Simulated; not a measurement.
# Pb (Fd-3m): equation of state

Aim: energy against volume of Pb in PBE, for its equilibrium volume and stiffness.

Everything below comes from runs of the program. Logs are shortened: lines on timing, memory, paths and dates and some standing lists are left out, and cuts for length are marked.

## Step 1: The structure

Symmetry: Fd-3m, No. 227, cubic system. The conventional cell has a = 6.878 Å, b = 6.878 Å, c = 6.878 Å, α = 90.00°, β = 90.00°, γ = 90.00°. Pb (site symmetry -43m) is surrounded by 4 Pb at 2.98 Å.

This isn't the form of Pb at room conditions, which is fcc.

## Step 2: Single point, PBE, 38.23 Å³/atom (volume scaled by 0.94)

Contents of input.yaml:

```yaml
crystal:
  lattice:
    - [0.0, 3.3687966822, 3.3687966822]
    - [3.3687966822, 0.0, 3.3687966822]
    - [3.3687966822, 3.3687966822, 0.0]
  atoms:
    - { symbol: Pb, position: [0.25, 0.25, 0.25] }
    - { symbol: Pb, position: [0.0, 0.0, 0.0] }
hamiltonian:
  xc: pbe
  pseudopotentials: { kind: paw }
kpoints:
  mp_grid: { grid: [7, 7, 7] }
scf:
  occupations: { method: fermi_dirac, width: 0.05 }
output:
  forces: true
  stress: true
  eigenvalues: true
```

Potentials or basis: built-in PAW.

Command:

```
> dft run input.yaml --threads 2 --pin off --max-ram 5120MiB --backend cpu --events-out ev --progress --plain --runs-dir out
```

What it wrote:

```text
Warning: RAYON_NUM_THREADS=2 ignored (pool sized by the plan → 2); use --threads N
Engine: dft, x86_64-unknown-linux-gnu
Pseudopotentials: kind: paw
Pseudopotential: Pb, paw, valence charge 14, recommended cutoff 420 eV (normal), Pb.paw
Functional definition: PBE
  parameter kappa = 0.804
  parameter beta = 0.06672455060314922
  exchange = pbe_x(kappa = kappa, mu = beta*pi^2/3)
  correlation = pbe_c(beta = beta)
Crystal: 2 atoms, lattice volume = 76.464 Å³
Basis set: ecut = 420 eV, 1459 PW (Γ), exchange–correlation on 64×64×64 points (8 copies of the dense FFT grid, shifted against one another)
Bands: 18, of which v1, the nominal top of the filled ones, is band 14 counted from 1 (13 counted from 0)
Symmetry: 48 space group operations
Space group: Fd-3m (ITA 227), of the structure as read, at distance tolerance 4.2e-5 Å
k-points: 20 of 343
Non-local potential: Pb, projectors of the file, l = 0: 2, l = 1: 2, l = 2: 2, l = 3: 2
PAW form: soft (Blöchl's): semilocal exchange-correlation on the pseudo side does not see the compensation charge
PAW one-centre angular grid: Pb, 590 points (default); XC on 64 Gauss nodes
Initial density: superposition of atomic densities (neutral atoms: chi_scale 0, normalization atom), corrected by the library's trained network
Initial wavefunctions: pseudopotential atomic-orbital guess
Functional: x = pbe(κ = 0.804, μ = 0.2195149727645171), c = pbe(β = 0.06672455060314922)
SCF iter   1: F=—  HF=-23812.155420 eV  |F-HF|=—  |Δ(HF+E_count)|=         —  Δρ=8.69e-4  dr2=5.88e-4  ethr=1.77e-3  ⟨swp⟩=6.4  Hψ=1923  notcnv=0
preconditioner: auto → Kerker (q_TF=auto, 2.308 Å⁻¹)  [metal: Δε(μ)=0.087 eV  Ē_g=16.995 eV  σ=0.050 eV  W_gap=0.41  n_scr=14 (ndim 8)  ℏωp=22.5 eV  f_vac=0.101  D(μ)=0.79/eV (n_scr^D=0)]
SCF iter   2: F=—  HF=-23812.154602 eV  |F-HF|=—  |Δ(HF+E_count)|=   8.18e-4  Δρ=5.67e-4  dr2=3.81e-4  ethr=2.10e-6  ⟨swp⟩=2.3  Hψ=820  notcnv=0
SCF iter   3: F=—  HF=-23812.154908 eV  |F-HF|=—  |Δ(HF+E_count)|=   3.06e-4  Δρ=3.82e-4  dr2=8.69e-5  ethr=1.36e-6  ⟨swp⟩=2.0  Hψ=644  notcnv=0
SCF iter   4: F=—  HF=-23812.154908 eV  |F-HF|=—  |Δ(HF+E_count)|=   2.83e-8  Δρ=2.07e-4  dr2=3.34e-5  ethr=3.10e-7  ⟨swp⟩=2.1  Hψ=621  notcnv=0
SCF iter   5: F=—  HF=-23812.154929 eV  |F-HF|=—  |Δ(HF+E_count)|=   2.07e-5  Δρ=8.19e-5  dr2=6.40e-6  ethr=1.19e-7  ⟨swp⟩=2.0  Hψ=635  notcnv=0
SCF iter   6: F=—  HF=-23812.154933 eV  |F-HF|=—  |Δ(HF+E_count)|=   4.35e-6  Δρ=3.52e-5  dr2=9.57e-7  ethr=2.28e-8  ⟨swp⟩=2.0  Hψ=439  notcnv=0
SCF iter   7: F=-23812.154933 eV  HF=-23812.154933 eV  |F-HF|=6.57e-9  |Δ(HF+E_count)|=   6.63e-8  Δρ=6.26e-6  dr2=2.60e-8  ethr=3.57e-10  ⟨swp⟩=4.0  Hψ=1758  notcnv=0
SCF 1 converged in 7 iterations: F = -23812.154933 eV  dr2 = 2.60e-8
SCF converged after 7 iterations
Free energy (F): -23812.154933 eV
Harris-Foulkes:  -23812.154933 eV  (|F-HF|=6.57e-9)
Internal energy: -23812.149032 eV  (E = F + TS)
E sigma→0 (E₀):  -23812.151983 eV
Entropy (-TS):   -0.005901 eV (-2.950 meV/atom)
Fermi energy:    7.829715 eV
--- Per-component energies (eV) ---
  E_band       = -162.183242
  E_kinetic    = 582.863055
  E_local      = -2660.204914  (includes V_loc(G=0)·N_el)
  E_nonlocal   = 699.732426
  E_hartree    = 1079.115005
  E_xc         = -440.461542
  E_vxc        = -263.962123  (∫ρ·V_xc dr)
  E_paw        = -20816.701306  (= ΣΔE_a)
  E_vpaw       = -678.850954  (= ΣTr[D̂ρ^β])
  E_aug_tail   = 0.000090  (compensation charges beyond the density's cutoff)
  E_ewald      = -2256.491846
  E_smearing   = -0.005901  (= −TS)
  E_closure    = -0.000000  (closes the sum)
  Σ components = -23812.154933   (vs F -23812.154933, Δ=0.00e0)
--- Forces (eV/Å), atoms counted from 1 ---
  atom   1  Pb    -0.00000000    -0.00000000     0.00000000
  atom   2  Pb    -0.00000000    -0.00000000    -0.00000000
  max |Σ_I F_I| component: 6.94e-18 eV/Å
--- Stress (GPa, compression-positive) ---
        4.993124       0.000000       0.000000
       -0.000000       4.993124       0.000000
       -0.000000       0.000000       4.993124
  P = ⅓ Tr σ = 4.9931 GPa (49.931 kbar)
--- Band table (eV; the first three rows and the last of 20) ---
  k-point 0: bands = ["-9.5164", "-9.5164", "-9.5164", "-9.4293", "-9.4293", "-8.9265", "-8.9265", "-8.9265", "-8.8885", "-8.8885", "-3.6853", "4.2724", "8.2589", "8.2589", "8.2589", "10.2849", "10.2849", "10.2849"]
  k-point 1: bands = ["-9.5384", "-9.5384", "-9.5115", "-9.3972", "-9.3972", "-8.9594", "-8.9594", "-8.9409", "-8.8610", "-8.8610", "-3.4965", "3.5389", "7.8757", "7.8975", "7.8975", "10.7237", "10.7237", "10.7632"]
  k-point 2: bands = ["-9.5623", "-9.5623", "-9.5001", "-9.3538", "-9.3538", "-8.9937", "-8.9937", "-8.9737", "-8.8357", "-8.8357", "-2.9703", "2.0731", "7.2701", "7.3618", "7.3618", "11.2819", "11.2819", "12.3544"]
  k-point 19: bands = ["-9.6320", "-9.6115", "-9.3664", "-9.2567", "-9.2083", "-9.1563", "-9.1431", "-9.0613", "-8.7728", "-8.7517", "-1.1960", "-0.3462", "4.8987", "5.6603", "9.7837", "11.3139", "12.3552", "12.6429"]
```

Wall time 0.63 s (2 threads of Intel Xeon 6975P-C (Granite Rapids), shared host); peak memory 0.34 GiB.

Results:

| Item | Value |
| --- | --- |
| Free energy | -23812.1549 eV |
| Pressure | 5.0 GPa |
| Band gap on the k mesh | none (metal or under the smearing width) |

## Step 3: Single point, PBE, 39.05 Å³/atom (volume scaled by 0.96)

Edit input.yaml of step 2 so:

```diff
@@ -2,5 +2,5 @@
   lattice:
-    - [0.0, 3.3687966822, 3.3687966822]
-    - [3.3687966822, 0.0, 3.3687966822]
-    - [3.3687966822, 3.3687966822, 0.0]
+    - [0.0, 3.3925213842, 3.3925213842]
+    - [3.3925213842, 0.0, 3.3925213842]
+    - [3.3925213842, 3.3925213842, 0.0]
   atoms:
@@ -19 +19,5 @@
   eigenvalues: true
+  write_density: true
+  write_potential: true
+  elf: true
+  volumetric_format: npy
```

Potentials or basis: built-in PAW.

Command:

```
> dft run input.yaml --threads 2 --pin off --max-ram 5120MiB --backend cpu --events-out ev --progress --plain --runs-dir out
```

What it wrote:

```text
Warning: RAYON_NUM_THREADS=2 ignored (pool sized by the plan → 2); use --threads N
Engine: dft, x86_64-unknown-linux-gnu
Pseudopotentials: kind: paw
Pseudopotential: Pb, paw, valence charge 14, recommended cutoff 420 eV (normal), Pb.paw
Functional definition: PBE
  parameter kappa = 0.804
  parameter beta = 0.06672455060314922
  exchange = pbe_x(kappa = kappa, mu = beta*pi^2/3)
  correlation = pbe_c(beta = beta)
Crystal: 2 atoms, lattice volume = 78.090 Å³
Basis set: ecut = 420 eV, 1471 PW (Γ), exchange–correlation on 72×72×72 points (8 copies of the dense FFT grid, shifted against one another)
Bands: 18, of which v1, the nominal top of the filled ones, is band 14 counted from 1 (13 counted from 0)
Symmetry: 48 space group operations
Space group: Fd-3m (ITA 227), of the structure as read, at distance tolerance 4.3e-5 Å
k-points: 20 of 343
Non-local potential: Pb, projectors of the file, l = 0: 2, l = 1: 2, l = 2: 2, l = 3: 2
PAW form: soft (Blöchl's): semilocal exchange-correlation on the pseudo side does not see the compensation charge
PAW one-centre angular grid: Pb, 590 points (default); XC on 64 Gauss nodes
Initial density: superposition of atomic densities (neutral atoms: chi_scale 0, normalization atom), corrected by the library's trained network
Initial wavefunctions: pseudopotential atomic-orbital guess
Functional: x = pbe(κ = 0.804, μ = 0.2195149727645171), c = pbe(β = 0.06672455060314922)
SCF iter   1: F=—  HF=-23812.200971 eV  |F-HF|=—  |Δ(HF+E_count)|=         —  Δρ=9.21e-4  dr2=6.78e-4  ethr=1.77e-3  ⟨swp⟩=6.5  Hψ=1925  notcnv=0
preconditioner: auto → Kerker (q_TF=auto, 2.300 Å⁻¹)  [metal: Δε(μ)=0.077 eV  Ē_g=16.913 eV  σ=0.050 eV  W_gap=0.37  n_scr=14 (ndim 8)  ℏωp=22.2 eV  f_vac=0.105  D(μ)=0.80/eV (n_scr^D=0)]
SCF iter   2: F=—  HF=-23812.200320 eV  |F-HF|=—  |Δ(HF+E_count)|=   6.51e-4  Δρ=5.89e-4  dr2=4.01e-4  ethr=2.42e-6  ⟨swp⟩=2.4  Hψ=816  notcnv=0
SCF iter   3: F=—  HF=-23812.200645 eV  |F-HF|=—  |Δ(HF+E_count)|=   3.26e-4  Δρ=3.62e-4  dr2=8.10e-5  ethr=1.43e-6  ⟨swp⟩=2.0  Hψ=644  notcnv=0
SCF iter   4: F=—  HF=-23812.200640 eV  |F-HF|=—  |Δ(HF+E_count)|=   5.11e-6  Δρ=1.84e-4  dr2=2.95e-5  ethr=2.89e-7  ⟨swp⟩=2.1  Hψ=618  notcnv=0
SCF iter   5: F=—  HF=-23812.200665 eV  |F-HF|=—  |Δ(HF+E_count)|=   2.46e-5  Δρ=7.56e-5  dr2=5.88e-6  ethr=1.06e-7  ⟨swp⟩=2.0  Hψ=638  notcnv=0
SCF iter   6: F=—  HF=-23812.200670 eV  |F-HF|=—  |Δ(HF+E_count)|=   4.71e-6  Δρ=3.05e-5  dr2=7.35e-7  ethr=2.10e-8  ⟨swp⟩=2.0  Hψ=439  notcnv=0
SCF iter   7: F=-23812.200670 eV  HF=-23812.200670 eV  |F-HF|=4.66e-9  |Δ(HF+E_count)|=   1.92e-8  Δρ=4.28e-6  dr2=1.21e-8  ethr=3.57e-10  ⟨swp⟩=8.1  Hψ=2706  notcnv=0
SCF 1 converged in 7 iterations: F = -23812.200670 eV  dr2 = 1.21e-8
SCF converged after 7 iterations
Free energy (F): -23812.200670 eV
Harris-Foulkes:  -23812.200670 eV  (|F-HF|=4.66e-9)
Internal energy: -23812.194698 eV  (E = F + TS)
E sigma→0 (E₀):  -23812.197684 eV
Entropy (-TS):   -0.005972 eV (-2.986 meV/atom)
Fermi energy:    7.567221 eV
--- Per-component energies (eV) ---
  E_band       = -168.428425
  E_kinetic    = 582.186322
  E_local      = -2685.088763  (includes V_loc(G=0)·N_el)
  E_nonlocal   = 699.693480
  E_hartree    = 1088.469713
  E_xc         = -440.243317
  E_vxc        = -263.651499  (∫ρ·V_xc dr)
  E_paw        = -20816.500568  (= ΣΔE_a)
  E_vpaw       = -678.513353  (= ΣTr[D̂ρ^β])
  E_aug_tail   = 0.000103  (compensation charges beyond the density's cutoff)
  E_ewald      = -2240.711667
  E_smearing   = -0.005972  (= −TS)
  E_closure    = -0.000000  (closes the sum)
  Σ components = -23812.200670   (vs F -23812.200670, Δ=0.00e0)
--- Forces (eV/Å), atoms counted from 1 ---
  atom   1  Pb     0.00000000    -0.00000000     0.00000000
  atom   2  Pb     0.00000000     0.00000000     0.00000000
  max |Σ_I F_I| component: 9.25e-18 eV/Å
--- Stress (GPa, compression-positive) ---
        4.032468       0.000000      -0.000000
        0.000000       4.032468       0.000000
        0.000000       0.000000       4.032468
  P = ⅓ Tr σ = 4.0325 GPa (40.325 kbar)
--- Band table (eV; the first three rows and the last of 20) ---
  k-point 0: bands = ["-9.7279", "-9.7279", "-9.7279", "-9.6445", "-9.6445", "-9.1673", "-9.1673", "-9.1673", "-9.1343", "-9.1343", "-3.8133", "3.8908", "7.9856", "7.9856", "7.9856", "10.0072", "10.0072", "10.0072"]
  k-point 1: bands = ["-9.7487", "-9.7487", "-9.7231", "-9.6143", "-9.6143", "-9.1996", "-9.1996", "-9.1807", "-9.1071", "-9.1071", "-3.6298", "3.1985", "7.6062", "7.6364", "7.6364", "10.4342", "10.4342", "10.4631"]
  k-point 2: bands = ["-9.7715", "-9.7715", "-9.7119", "-9.5731", "-9.5731", "-9.2327", "-9.2327", "-9.2112", "-9.0827", "-9.0827", "-3.1189", "1.7972", "7.0008", "7.1158", "7.1158", "10.9857", "10.9857", "12.0135"]
  k-point 19: bands = ["-9.8378", "-9.8183", "-9.5841", "-9.4799", "-9.4354", "-9.3864", "-9.3739", "-9.2964", "-9.0232", "-9.0032", "-1.3944", "-0.5641", "4.7217", "5.4626", "9.4877", "10.9845", "12.0543", "12.3432"]
```

Wall time 0.81 s (2 threads of Intel Xeon 6975P-C (Granite Rapids), shared host); peak memory 0.37 GiB.

What came out:

```
Free energy            : -23812.2007 eV
Pressure               : 4.0 GPa
Band gap on the k mesh : none (metal or under the smearing width)
```

## Step 4: Single point, PBE, 39.86 Å³/atom (volume scaled by 0.98)

Contents of input.yaml:

```yaml
crystal:
  lattice:
    - [0.0, 3.4159188228, 3.4159188228]
    - [3.4159188228, 0.0, 3.4159188228]
    - [3.4159188228, 3.4159188228, 0.0]
  atoms:
    - { symbol: Pb, position: [0.25, 0.25, 0.25] }
    - { symbol: Pb, position: [0.0, 0.0, 0.0] }
hamiltonian:
  xc: pbe
  pseudopotentials: { kind: paw }
kpoints:
  mp_grid: { grid: [7, 7, 7] }
scf:
  occupations: { method: fermi_dirac, width: 0.05 }
output:
  forces: true
  stress: true
  eigenvalues: true
```

Command:

```
> dft run input.yaml --threads 2 --pin off --max-ram 5120MiB --backend cpu --events-out ev --progress --plain --runs-dir out
```

Run time: 0.69 s. Hardware: 2 threads of Intel Xeon 6975P-C (Granite Rapids), shared host; peak memory 0.36 GiB.

The run converged. Its results:

```yaml
Free_energy: -23812.2372 eV
Pressure: 3.2 GPa
Band_gap_on_the_k_mesh: none (metal or under the smearing width)
```

## Step 5: Single point, PBE, 40.67 Å³/atom

Edit input.yaml of step 4 so:

```diff
@@ -2,5 +2,5 @@
   lattice:
-    - [0.0, 3.4159188228, 3.4159188228]
-    - [3.4159188228, 0.0, 3.4159188228]
-    - [3.4159188228, 3.4159188228, 0.0]
+    - [0.0, 3.4390000555, 3.4390000555]
+    - [3.4390000555, 0.0, 3.4390000555]
+    - [3.4390000555, 3.4390000555, 0.0]
   atoms:
```

Command:

```
> dft run input.yaml --threads 2 --pin off --max-ram 5120MiB --backend cpu --events-out ev --progress --plain --runs-dir out
```

It took 0.7 s on 2 threads of Intel Xeon 6975P-C (Granite Rapids), shared host; peak memory 0.36 GiB.

Results (log left out):

- Free energy: -23812.2654 eV
- Pressure: 2.4 GPa
- Band gap on the k mesh: none (metal or under the smearing width)

## Step 6: Single point, PBE, 41.49 Å³/atom (volume scaled by 1.02)

Edit input.yaml of step 5 so:

```diff
@@ -2,5 +2,5 @@
   lattice:
-    - [0.0, 3.4390000555, 3.4390000555]
-    - [3.4390000555, 0.0, 3.4390000555]
-    - [3.4390000555, 3.4390000555, 0.0]
+    - [0.0, 3.461775554, 3.461775554]
+    - [3.461775554, 0.0, 3.461775554]
+    - [3.461775554, 3.461775554, 0.0]
   atoms:
@@ -19 +19,5 @@
   eigenvalues: true
+  write_density: true
+  write_potential: true
+  elf: true
+  volumetric_format: npy
```

Potentials or basis: built-in PAW.

Command:

```
> dft run input.yaml --threads 2 --pin off --max-ram 5120MiB --backend cpu --events-out ev --progress --plain --runs-dir out
```

Wall time 0.94 s (2 threads of Intel Xeon 6975P-C (Granite Rapids), shared host); peak memory 0.37 GiB.

The run converged. Its results:

| Quantity | Value |
| --- | --- |
| Free energy | -23812.2862 eV |
| Pressure | 1.7 GPa |
| Band gap on the k mesh | none (metal or under the smearing width) |

## Step 7: Single point, PBE, 42.30 Å³/atom (volume scaled by 1.04)

Contents of input.yaml:

```yaml
crystal:
  lattice:
    - [0.0, 3.484255246, 3.484255246]
    - [3.484255246, 0.0, 3.484255246]
    - [3.484255246, 3.484255246, 0.0]
  atoms:
    - { symbol: Pb, position: [0.25, 0.25, 0.25] }
    - { symbol: Pb, position: [0.0, 0.0, 0.0] }
hamiltonian:
  xc: pbe
  pseudopotentials: { kind: paw }
kpoints:
  mp_grid: { grid: [7, 7, 7] }
scf:
  occupations: { method: fermi_dirac, width: 0.05 }
output:
  forces: true
  stress: true
  eigenvalues: true
```

Command:

```
> dft run input.yaml --threads 2 --pin off --max-ram 5120MiB --backend cpu --events-out ev --progress --plain --runs-dir out
```

Wall time 0.63 s (2 threads of Intel Xeon 6975P-C (Granite Rapids), shared host); peak memory 0.37 GiB.

The run converged. Its results:

```
Free energy            : -23812.3003 eV
Pressure               : 1.1 GPa
Band gap on the k mesh : none (metal or under the smearing width)
```

## Step 8: Single point, PBE, 43.11 Å³/atom (volume scaled by 1.06)

Edit input.yaml of step 7 so:

```diff
@@ -2,5 +2,5 @@
   lattice:
-    - [0.0, 3.484255246, 3.484255246]
-    - [3.484255246, 0.0, 3.484255246]
-    - [3.484255246, 3.484255246, 0.0]
+    - [0.0, 3.5064485529, 3.5064485529]
+    - [3.5064485529, 0.0, 3.5064485529]
+    - [3.5064485529, 3.5064485529, 0.0]
   atoms:
```

Command:

```
> dft run input.yaml --threads 2 --pin off --max-ram 5120MiB --backend cpu --events-out ev --progress --plain --runs-dir out
```

Run time: 0.66 s. Hardware: 2 threads of Intel Xeon 6975P-C (Granite Rapids), shared host; peak memory 0.36 GiB.

Results (log left out):

```
Free energy            : -23812.3085 eV
Pressure               : 0.5 GPa
Band gap on the k mesh : none (metal or under the smearing width)
```

## Step 9: Equation of state, PBE

Potentials or basis: built-in PAW.

This step only gathers the single runs of the series.

What came out:

```yaml
Equilibrium_volume: "43.97 Å³/atom (rough: see the caveat)"
Bulk_modulus: 26 GPa (rough)
```

Energy against volume, from the lowest point:
```tsv
volume (Å³/atom)	energy (meV/atom)
38.232	76.77
39.045	53.90
39.859	35.65
40.672	21.54
41.486	11.14
42.299	4.07
43.112	0.00
```

Caveat: the minimum lies near or beyond the end of the volumes run. The run has no spin-orbit coupling, so splittings on Pb are missing.
